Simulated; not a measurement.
Ba:

```
Ba
1.0
    -2.50650    2.50650    2.50650
     2.50650   -2.50650    2.50650
     2.50650    2.50650   -2.50650
Ba
1
Direct
  0.00000 0.00000 0.00000
```

Base run:

* Program: an electronic-structure code
* Functional: PBEsol
* Potentials or basis: all-electron LAPW, scalar-relativistic
* Cutoff: 74 eV
* Density cutoff: 297 eV
* Basis error allowed: 0.001 eV/atom
* k mesh: 8 × 8 × 8
* Occupations: fermi-dirac, width 0.05 eV
* Spin: no spin polarisation

Its results: pressure -0.7 GPa.

**Question.** After a change of settings the same cell gave: pressure -1.3 GPa. Which change was it?
A. functional from PBEsol to LDA
B. functional from PBEsol to PBE
C. functional from PBEsol to PBE; occupations from fermi-dirac, width 0.05 eV to gaussian, width 0.1 eV
D. functional from PBEsol to RPBE; occupations from fermi-dirac, width 0.05 eV to gaussian, width 0.1 eV

**Answer.** A.

LDA binds more tightly than PBEsol, so the same cell stands under less pressure.

Not every run made on this cell is shown here.

Cost: 12 timed runs behind this took 1.6 to 3.9 s of wall time each (median 2.2 s), on one thread of various Arm Neoverse and Intel Xeon processors. The hosts were shared, and the program was a development build.
